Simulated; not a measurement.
Runs of the program on AlAs. The structure is cubic, space group F-43m (No. 216). The conventional cell has a = 5.661 Å, b = 5.661 Å, c = 5.661 Å, α = 90.00°, β = 90.00°, γ = 90.00°. As (site symmetry -43m) is surrounded by 4 Al at 2.45 Å. Al (site symmetry -43m) has 4 As at 2.45 Å as nearest neighbours.

| task | level | potentials or basis | spin | cell | k mesh | cutoff (eV) | smearing | other keys | gap on the mesh (eV) | pressure (GPa) | relaxed volume (Å³/atom) |
| --- | --- | --- | --- | --- | --- | --- | --- | --- | --- | --- | --- |
| relaxation of cell and atoms | BPBE+D3(BJ)-ATM | built-in PAW | SOC, no magnetisation | relaxed from: volume scaled by 0.8 | 8 × 8 × 8 | 420 | fermi-dirac 0.1 eV | - | 1.28 | 0.0 | 21.78 |
| relaxation of cell and atoms | exchange-only PBE | built-in PAW | SOC, no magnetisation | relaxed from: volume scaled by 1.08 | 8 × 8 × 8 | 420 | fermi-dirac 0.01 eV | - | (a) | 0.0 | 26.48 |
| relaxation of cell and atoms | PBE | PseudoDojo stringent (PBE files) | off | relaxed | 8 × 8 × 8 | 1415 | cold 0.005 eV | scf.algorithm = density_mixing; scf.occupations.method = cold; … | 1.50 | 0.0 | 23.50 |
| single point | r2SCAN+D3(BJ) | PseudoDojo standard (PBE files) | SOC, no magnetisation | as given | 8 × 8 × 8 | 1143 | gaussian 0.1 eV | - | 1.71 | (b) | - |
| single point | HSE06+D3(BJ)-ATM | built-in PAW polarizable | collinear, program default start | as given | 5 × 5 × 5 | 420 | fixed | - | 2.31 | -1.6 | - |

Fill in the values left out.

(a) 0.85; (b) -0.5.

Caveats: the plane-wave basis is chosen anew once the cell has moved, so the energies of steps on either side of that aren't comparable (some runs); the PAW data sets come from PBE, with cores solved anew for the run's functional, which leaves a small shift of forces and pressure (some runs); the dispersion damping was fitted for another functional or another form of the correction (some runs); the meta-GGA runs on potentials made for a GGA (some runs); the potentials were made for another functional, which shifts forces and pressure (some runs); odd divisions of the mesh miss points on the zone boundary, where band edges often lie, so the gap on the mesh can be too wide (some runs); the thresholds are loose for stress (some runs).

A k mesh can miss the band edges, and rows without SOC leave out spin-orbit coupling on As.

The runs don't all hold the same shells in valence.

Run times: 5 timed runs behind this (inputs of 2 atoms) took 20 to 41 s of wall time each (median 38 s), on one thread of Arm Neoverse V2. Of these: PBE cell relaxation, 38 s; r2SCAN+D3(BJ) single point with spin-orbit coupling, 41 s. Launch command: `dft run input.yaml --threads 1 --pin off --max-ram 2560MiB --backend cpu --events-out ev --progress --plain --runs-dir out`. The times give a sense of scale, and aren't a controlled comparison. The hosts were shared, and the program was a development build.
